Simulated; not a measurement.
A plane-wave DFT run (scalar-relativistic PAW potentials unless the input names others): input and command.

```yaml
crystal:
  lattice:
    - [2.77214364, 0.0, 0.0]
    - [0.0, 2.77214364, 0.0]
    - [0.0, 0.0, 3.77250978]
  atoms:
    - { symbol: Nb, position: [0.0, 0.0, 0.0] }
    - { symbol: Rh, position: [0.5, 0.5, 0.5] }
basis:
  ecutwfc: 420
kpoints:
  mp_grid: { grid: [14, 14, 12] }
hamiltonian:
  xc: pbe
scf:
  occupations: { method: fixed }
  max_iter: 75
output:
  forces: true
  eigenvalues: true
  stress: true
```

```bash
dft run input.yaml --threads 1 --pin off --max-ram 1331MiB --backend cpu --events-out ev --progress --plain --runs-dir out
```

Abridged log:
```
Pseudopotentials: kind: paw
Pseudopotential: Nb, paw, valence charge 13, recommended cutoff 420 eV (normal)
Pseudopotential: Rh, paw, valence charge 17, recommended cutoff 420 eV (normal)
Functional definition: PBE
Crystal: 2 atoms, lattice volume = 28.991 Å³
Basis set: ecut = 420 eV, 561 PW (Γ), exchange–correlation on 40×40×54 points (8 copies of the dense FFT grid, shifted against one another)
Bands: 19, of which v1, the nominal top of the filled ones, is band 15 counted from 1 (14 counted from 0)
Symmetry: 16 space group operations
Space group: P4/mmm (ITA 123), of the structure as read, at distance tolerance 3.1e-5 Å
k-points: 252 of 2352
Initial density: superposition of atomic densities (neutral atoms: chi_scale 0, normalization atom), corrected by the library's trained network
Initial wavefunctions: pseudopotential atomic-orbital guess
Functional: x = pbe(κ = 0.804, μ = 0.21951497), c = pbe(β = 0.06672455)
SCF iter   1: F=—  HF=-10955.126053 eV  |F-HF|=—  |Δ(HF+E_count)|=         —  Δρ=2.35e-2  dr2=1.90e-1  ethr=1.77e-3  ⟨swp⟩=4.1  Hψ=18159  notcnv=0  defer=373
SCF iter   2: F=—  HF=-10955.291120 eV  |F-HF|=—  |Δ(HF+E_count)|=   1.65e-1  Δρ=5.68e-2  dr2=1.69e0  ethr=6.34e-4  ⟨swp⟩=2.1  Hψ=8872  notcnv=0  defer=467  recentre
SCF iter   3: F=—  HF=-10955.107530 eV  |F-HF|=—  |Δ(HF+E_count)|=   1.84e-1  Δρ=1.19e-2  dr2=1.92e-2  ethr=6.34e-4  ⟨swp⟩=2.1  Hψ=7162  notcnv=0  defer=455
SCF iter   4: F=—  HF=-10955.105237 eV  |F-HF|=—  |Δ(HF+E_count)|=   2.29e-3  Δρ=1.87e-3  dr2=4.92e-4  ethr=6.39e-5  ⟨swp⟩=1.8  Hψ=7044  notcnv=0  defer=477
SCF iter   5: F=—  HF=-10955.105136 eV  |F-HF|=—  |Δ(HF+E_count)|=   1.01e-4  Δρ=8.71e-4  dr2=1.09e-4  ethr=1.64e-6  ⟨swp⟩=2.5  Hψ=7540  notcnv=0  defer=485
SCF iter   6: F=—  HF=-10955.105100 eV  |F-HF|=—  |Δ(HF+E_count)|=   3.58e-5  Δρ=1.67e-4  dr2=2.15e-6  ethr=3.64e-7  ⟨swp⟩=2.7  Hψ=8592  notcnv=0  defer=7
SCF iter   7: F=—  HF=-10955.105102 eV  |F-HF|=—  |Δ(HF+E_count)|=   2.53e-6  Δρ=2.90e-5  dr2=9.66e-8  ethr=3.33e-10  ⟨swp⟩=4.4  Hψ=24280  notcnv=0
SCF iter   8: F=-10955.105102 eV  HF=-10955.105102 eV  |F-HF|=2.11e-9  |Δ(HF+E_count)|=   5.71e-9  Δρ=3.88e-6  dr2=3.98e-9  ethr=3.22e-10  ⟨swp⟩=2.3  Hψ=16877  notcnv=0
SCF 1 converged in 8 iterations: F = -10955.105102 eV  dr2 = 3.98e-9
SCF converged after 8 iterations
Free energy (F): -10955.105102 eV
Harris-Foulkes:  -10955.105102 eV  (|F-HF|=2.11e-9)
Internal energy: -10955.105102 eV  (E = F + TS)
E sigma→0 (E₀):  -10955.105102 eV
Fermi energy:    25.943766 eV
--- Forces (eV/Å), atoms counted from 1 ---
  atom   1  Nb     0.00000000     0.00000000     0.00000000
  atom   2  Rh     0.00000000     0.00000000     0.00000000
--- Stress (GPa, compression-positive) ---
       32.635821       0.000000       0.000000
        0.000000      32.635821       0.000000
        0.000000       0.000000      24.483402
  P = ⅓ Tr σ = 29.9183 GPa (299.183 kbar)
```

**Question.** What should be changed?

**Answer.** The fault is fixed occupations on a metal: they fill the same number of bands at every k-point, while the true filling differs from point to point (scf.occupations: {"method": "gaussian", "width": 0.1} → {"method": "fixed"}, the first being the value of the sound run). Setting it back cures it. The log, from which this was withheld above, says: «WARN: a fill by count may have filled part of one level: at k-index 245 the highest filled band, 25.943766 eV, and the lowest empty band, 25.943766 eV, stand 2.842e-14 eV apart, within the solve's uncertainty, 3.162e-4 eV. If they are one level, whatever splits it, however little, can move the result. A smearing (`scf.occupations.method` with a `width`) well over the split that the run's distortions make …» The run converged all the same, with an energy at zero smearing 359 meV/atom above the reference's, pressure 29.92 GPa, largest force 0.000 eV/Å, no gap on the mesh, so convergence alone doesn't show that an input is right. A reference run from the same start on usual settings converged with pressure 24.39 GPa, largest force 0.000 eV/Å, no gap on the mesh.

Cost: of two timed runs behind this (inputs of 2 atoms), the shorter took 5.2 s of wall time and the longer 7.6 s, on one thread (processor not recorded). For example: PBE single point, 5.2 s. The program was a development build.
